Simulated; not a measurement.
## Au₂S: enthalpy against pressure

Au₂S, Pn-3m, a = 5.278 Å. The structure is a COD entry; whether it is the stable form wasn't checked. The program: r2SCAN, PAW, 500 eV, Γ-centred 6×6×6 mesh on 6 atoms, Gaussian smearing 0.02 eV; no spin polarisation. Cell and atoms are relaxed at each pressure, and no other structure is tried, so the rows at high pressure may lie past a change of phase. y is the enthalpy over the state at zero pressure; there V0 = 24.508 Å³/atom. The pressures are the targets, met within 0.05 GPa.

| P (GPa) | y (eV/atom) |
| --- | --- |
| -2.0 | -0.3101 |
| 0.0 | 0.0000 |
| 2.0 | 0.3022 |
| 5.0 | 0.7431 |
| 10.0 | 1.4507 |
| 20.0 | ? |
| 40.0 | 5.2496 |

Fit y = c1 P + c2 P² + c3 P³ to the other rows, say what c1 and c2 mean, and predict the missing value.

Least squares on the rows shown. y = 0.15290 P − 0.00086722 P² + 8.1423×10⁻⁶ P³. Since dH/dP = V, c1 is V0: 0.15290 eV/GPa × 160.2 = 24.495 Å³ against 24.508; c2 = −V0/(2B0) gives B0 = 88 GPa, where a Birch–Murnaghan fit to the volumes of the same runs (not shown) gives 79 GPa: a cubic over this range folds the higher terms into c2. Above P = −c2/(3 c3) = 36 GPa the cubic's slope, the volume, would rise with pressure, so the form fails there. At P = 20.0 the fit asked for gives 2.7763 eV/atom. The run gave 2.7881 eV/atom, so the fit is 0.0118 eV/atom too low, 0.21 % of the span of the series, against an rms of 0.0005 eV/atom on the fitted rows. With a term in P⁴ added, a fit to the same known rows predicts 2.7957 eV/atom, a smaller miss on the other side.

Spin–orbit coupling is left out, which can shift energies with elements as heavy as these.

Time and hardware: 13 of the runs behind this (inputs of 6 atoms) needed 29 to 79 s of wall time each (median 50 s), on one thread of Intel Xeon at 2.7 GHz. Of these: r2SCAN cell relaxation, 64 s. Launch command: `dft run input.yaml --threads 1 --pin off --max-ram 2560MiB --backend cpu --events-out ev --progress --plain --runs-dir out`. The hosts were shared, and the program was a development build.
